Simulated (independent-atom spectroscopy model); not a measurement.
# Ion backscattering of KTiS₂

Material: KTiS₂, density 2.961 g/cm³ (from a DFT-relaxed cell). Simulated ion backscattering from a thin film (Rutherford cross sections with L'Ecuyer screening, mean atomic weights, no energy loss or resonances); ideal resolution, and atoms about as light as the ion give no peak.

Conditions: 3 MeV ⁷Li ions, scattering angle 160°.

```
energy (keV)  assignment  relative intensity  kinematic factor  cross section (b/sr)
        1265           S               100.0            0.4218                 0.321
        1484           K                72.7            0.4946                 0.466
        1692          Ti                99.4            0.5639                 0.638
```
